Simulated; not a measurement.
**CsAu: computed DOS**

```cif
data_structure
_symmetry_space_group_name_H-M 'Pm-3m'
_symmetry_Int_Tables_number 221
_cell_length_a 4.2580
_cell_length_b 4.2580
_cell_length_c 4.2580
_cell_angle_alpha 90.000
_cell_angle_beta 90.000
_cell_angle_gamma 90.000
_cell_volume 77.20
loop_
_atom_site_label
_atom_site_type_symbol
_atom_site_symmetry_multiplicity
_atom_site_Wyckoff_symbol
_atom_site_fract_x
_atom_site_fract_y
_atom_site_fract_z
_atom_site_occupancy
Cs1 Cs 1 b 0.50000 0.50000 0.50000 1
Au1 Au 1 a 0.00000 0.00000 0.00000 1
```

The runs use the primitive cell with vectors (4.258, 0.000, 0.000), (0.000, 4.258, 0.000), (0.000, 0.000, 4.258) Å, to which the k mesh refers.

Structure: COD 1517937, as refined from experiment and not relaxed.

No spin–orbit coupling, which matters for the heavy atoms here.

Level of theory: DFT, PBEsol, all-electron LAPW, scalar-relativistic.

The runs use a Γ-centred 10×10×10 k mesh, Fermi–Dirac smearing of 0.05 eV, basis error target 0.5 meV/atom, no spin polarisation.

Problem. Which of the resolved shells contributes most in the top eV of the valence band?

Solution. Au 6s, with 83 % of all states there; Au 5d follows with 9 %.

Problem. Where is the centre of the filled Au 5d states between -14 eV and the top of the filled states?

Solution. -2.18 eV from the valence-band top.

Problem. Tabulate the density of states.

Solution. States per eV and cell, averaged over 0.6 eV, from -8.8 to 4.8 eV, with energies (bin centres) from the valence-band top; empty bins are left out. The partial columns, the largest 4 alone, are projections on Löwdin-orthogonalised atomic shells (those that the program's projection atoms carry: the occupied ones and, for some elements, an empty d or f shell; other empty shells have no column), summed over atoms of an element. Weights on diffuse s and p shells depend on that basis and aren't pure angular character.
| E (eV) | total | Au 5d | Cs 5p | Au 6s | Cs 6s |
| --- | --- | --- | --- | --- | --- |
| -8.6 | 4.79 | 0.04 | 4.58 | 0.11 | 0.05 |
| -8.0 | 5.21 | 0.05 | 5.12 | 0.01 | 0.03 |
| -3.2 | 0.01 | 0.00 | 0.00 | 0.00 | 0.01 |
| -2.6 | 3.96 | 3.46 | 0.03 | 0.28 | 0.14 |
| -2.0 | 13.24 | 12.63 | 0.12 | 0.29 | 0.13 |
| -1.4 | 2.05 | 0.30 | 0.10 | 1.45 | 0.17 |
| -0.8 | 0.72 | 0.07 | 0.02 | 0.60 | 0.01 |
| -0.2 | 0.02 | 0.00 | 0.00 | 0.02 | 0.00 |
| 1.0 | 0.05 | 0.00 | 0.00 | 0.00 | 0.04 |
| 1.6 | 0.46 | 0.00 | 0.00 | 0.03 | 0.27 |
| 2.2 | 1.69 | 0.02 | 0.02 | 0.07 | 0.73 |
| 2.8 | 1.64 | 0.02 | 0.01 | 0.09 | 0.49 |
| 3.4 | 1.41 | 0.01 | 0.00 | 0.05 | 0.07 |
| 4.0 | 1.78 | 0.01 | 0.00 | 0.02 | 0.04 |
| 4.6 | 2.61 | 0.01 | 0.00 | 0.05 | 0.21 |

Cost: the run behind this (2 atoms in its input) needed 30 s (wall time) on one thread of Arm Neoverse V2, with a peak memory of 0.38 GiB. Launch command: `dft run input.yaml --threads 1 --pin off --max-ram 3072MiB --backend cpu --events-out ev --progress --plain --runs-dir out`. The host was shared, so the time is rough. The program was a development build.
